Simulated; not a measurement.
Working through a comparison of functionals at one structure of TiSeS, space group P3m1

With the program, Python API.

Contents of `tises.cif`:
```cif
data_TiSeS
_cell_length_a 3.488268
_cell_length_b 3.488268
_cell_length_c 6.181894
_cell_angle_alpha 90.00000
_cell_angle_beta 90.00000
_cell_angle_gamma 120.00000
_symmetry_space_group_name_H-M 'P 1'
_symmetry_Int_Tables_number 1
loop_
_symmetry_equiv_pos_as_xyz
'x, y, z'
loop_
_atom_site_label
_atom_site_type_symbol
_atom_site_fract_x
_atom_site_fract_y
_atom_site_fract_z
Ti1 Ti    0.333333    0.666667    0.985977
Se2 Se    0.666667    0.333333    0.243211
S3 S    0.000000    0.000000    0.770814
```

Interactive session:
```pycon
>>> import dft as az
>>> from ase.io import read
>>> atoms = read("tises.cif")
>>> system = az.Crystal.from_ase(atoms)
>>> system.resolved().sites[-1]
Site(symbol='S', position=(0.0, 0.0, 0.7708139999999998), moment=None, axis=None, held=None, saved=None)
>>> calc = (
...     system.calculation()
...     .basis(24 * az.Ha)
...     .kpoints(5, 5, 3)
...     .occupations(az.OccupationsMethod.FERMI_DIRAC)
...     .stress()
... )
>>> rows = []
>>> for value in ["r2scan", "blyp", "pbesol"]:
...     r = calc.functional(value).run(threads=1).report
...     rows.append((value, r["free_energy_ev"] / len(r["lattice"]["sites"]), r["n_iterations"], sum(r["stress_gpa"][i][i] for i in range(3)) / 3, r["n_kpoints"]))
...
DeckWarning: the atoms were moved onto the symmetric positions of the space group found under crystal.symmetry.tolerance 1.0e-5 (fractional; no operation is sought that the atoms, as they stand in a round, miss by more than twice it, and no atom is moved by as much as it), and the run uses the moved positions. Before [...]
>>> print("  functional   F/atom (eV)    iterations       P (GPa)      k-points")
  functional   F/atom (eV)    iterations       P (GPa)      k-points
>>> for row in rows:
...     print(f"{str(row[0]):>12s}  {row[1]:12.5f}  {row[2]:12d}  {row[3]:12.3f}  {row[4]:12d}")
...
      r2scan   -2964.16612             9         0.127            12
        blyp   -2965.45928             7         4.827            12
      pbesol   -2928.89885             6        -2.714            12
```

From lowest to highest: PBEsol (-2.7 GPa), r2SCAN (0.1 GPa) and BLYP (4.8 GPa). At a fixed cell a lower pressure usually means a smaller equilibrium volume, so PBEsol prefers the smallest cell and BLYP the largest.

Notes:
- Spin is left out of this run.
- BLYP can be off by several per cent in the lattices of metals, and by several GPa in the pressure at a fixed cell.
- For a metal this k-point mesh is coarse: on a finer one energies can move by several to tens of meV an atom and pressures by half a GPa or more, differences at one mesh by less.
- Pressure is positive in compression.
- This cell is a computed structure, which may not be the phase found in nature.
- Warnings are shown shortened and without file and line.
- Total energies of different functionals can't be compared; pressures, moments and gaps at this one structure can.
- Hardware and time: 14 s on 1 thread of Arm Neoverse V2, with other jobs on the host, peak memory 0.65 GiB.

(Lines on the test bed's own set-up are left out of the output.)
